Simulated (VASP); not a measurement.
Runs of VASP 6.6.1 on GaSe. The structure is hexagonal, space group P6_3/mmc (No. 194). The conventional cell has a = 3.742 Å, b = 3.742 Å, c = 15.919 Å, α = 90.00°, β = 90.00°, γ = 120.00°. Se (site symmetry 3m) is surrounded by 3 Ga at 2.48 Å. Around Ga (site symmetry 3m) lie 1 Ga at 2.32 Å and 3 Se at 2.48 Å. 

| task | level | potentials or basis | smearing | further INCAR settings | k mesh for the DOS | occupations for the DOS | gap on the mesh (eV) | pressure (GPa) | largest force (eV/Å) |
| --- | --- | --- | --- | --- | --- | --- | --- | --- | --- |
| atomic charges | LDA | VASP PAW LDA potentials, release 64 (Se, Ga_d) | gaussian 0.02 eV | ALGO = Normal; EDIFF = 1e-06 | - | - | 0.99 | -1.5 | 1.23 |
| band structure | RPBE | VASP PAW PBE potentials, release 64 (Se, Ga_d) | fermi-dirac 0.05 eV | ALGO = Fast; EDIFF = 1e-07; NBANDS = 48 | - | - | 1.34 | (c) | (a) |
| electric field gradients | LDA | VASP PAW LDA potentials, release 64 (Se, Ga_d) | gaussian 0.02 eV | ALGO = Fast; EDIFF = 1e-08 | - | - | 0.99 | -1.6 | 1.23 |
| band structure | PBEsol | VASP PAW PBE potentials, release 64 (Se, Ga_d) | fermi-dirac 0.05 eV | ALGO = Fast; EDIFF = 1e-07; NBANDS = 48 | - | - | 1.10 | (b) | 1.22 |
| band structure | revPBE | VASP PAW PBE potentials, release 64 (Se, Ga_d) | fermi-dirac 0.05 eV | ALGO = Fast; EDIFF = 1e-07; NBANDS = 48 | - | - | (d) | 4.6 | 1.24 |
| optical spectrum | LDA | VASP PAW LDA potentials, release 64 (Se, Ga_d) | gaussian 0.02 eV | ALGO = Fast; EDIFF = 1e-06; NBANDS = 62 | - | - | 0.99 | -1.6 | 1.23 |
| dielectric tensor | LDA | VASP PAW LDA potentials, release 64 (Se, Ga_d) | gaussian 0.02 eV | ALGO = Fast; EDIFF = 1e-08 | - | - | 0.99 | - | - |
| core levels | LDA | VASP PAW LDA potentials, release 64 (Se, Ga_d) | gaussian 0.02 eV | ALGO = Fast; EDIFF = 1e-07 | - | - | 0.99 | -1.6 | 1.23 |
| band structure | BLYP | VASP PAW PBE potentials, release 64 (Se, Ga_d) | fermi-dirac 0.05 eV | ALGO = Fast; EDIFF = 1e-07; NBANDS = 48 | - | - | 1.17 | 6.6 | 1.21 |
| electron localisation function | LDA | VASP PAW LDA potentials, release 64 (Se, Ga_d) | gaussian 0.02 eV | ALGO = Normal; EDIFF = 1e-07 | - | - | 0.99 | -1.6 | 1.23 |

Alike in all rows: no spin polarisation; cell as given; k mesh 6 × 6 × 2; cutoff (eV) 520.

Problem. Estimate the missing entries.

Solution. (a) 1.25; (b) 0.2; (c) 5.1; (d) 1.31.

Caveats: forces of over 1 eV/Å show positions far from the minimum, so gaps and moduli don't describe the material at rest (some runs); the PAW data sets were made with another functional, which shifts forces and pressure a little (some runs); this functional lacks dispersion, which binds the layers, so the pressure and a relaxed spacing across them are unreliable (some runs); spectra need much finer meshes, so this one isn't converged (some runs); independent-particle spectra lack excitons (some runs).

A k mesh can miss the band edges, and the runs leave out spin-orbit coupling on Ga, Se.

Runs at the PBE level aren't shown here.

Run times: 10 timed runs behind this (inputs of 8 atoms) took 95 s to 28 min of wall time each (median 7.1 min), on one MPI rank of AMD EPYC 9R45 (Zen 5) or Intel Xeon Platinum 8488C (Sapphire Rapids). For example: RPBE band structure, 11 min; PBEsol band structure, 12 min; BLYP band structure, 13 min; revPBE band structure, 13 min. Launch command: `mpirun -np 1 vasp_std > vasp.out`. This isn't a like-for-like benchmark. The hosts were shared, so the times are rough.
